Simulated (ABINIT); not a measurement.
Runs of ABINIT 10.8.3 (patched build) on MnPt. It takes space group P4/mmm (No. 123, tetragonal). The conventional cell has a = 2.830 Å, b = 2.830 Å, c = 3.660 Å, α = 90.00°, β = 90.00°, γ = 90.00°. Pt (site symmetry 4/mmm) has 8 Mn at 2.71 Å and 4 Pt at 2.83 Å as nearest neighbours. Around Mn (site symmetry 4/mmm) lie 8 Pt at 2.71 Å and 4 Mn at 2.83 Å. 

```csv
task,cell,k mesh,cutoff (eV),fine-grid cutoff,cell freedom (optcell),cutoff smearing ecutsm (Ha),optimiser (ionmov),force stop (Ha/bohr),mesh quality,gap on the mesh (eV),moment (μB)
single point,as given,7 × 7 × 6,544,1088.46 eV,-,-,-,-,not flagged,none,4.05
single point,as given,4 × 4 × 3,544,1088.46 eV,-,-,-,-,coarse,none,3.54
single point,as given,5 × 5 × 4,544,1088.46 eV,-,-,-,-,coarse,none,(a)
relaxation of cell and atoms,relaxed,5 × 5 × 4,707,1306.15 eV,2,0.5,2,0.0005,coarse,none,4.19
```

Alike in all rows: level LDA; potentials or basis JTH PAW LDA v2.0; spin collinear, ferromagnetic start; smearing fermi-dirac 0.05 eV.

Estimate the missing entries.

(a) 4.09.

Caveats: some runs use coarse meshes.

A k mesh can miss the band edges, and the runs leave out spin-orbit coupling on Pt.

A gap of «none» marks a metal or a gap under the smearing width.

Not every run made on this cell is shown here.

Wall time of the runs with 2 atoms in the input: LDA single point (3 runs), 26 to 75 s each; LDA cell relaxation, 5.4 min. They ran on one thread of Arm Neoverse V1. Launch command: `abinit run.abi > log 2>&1`. This isn't a like-for-like benchmark. The hosts were shared, so the times are rough.
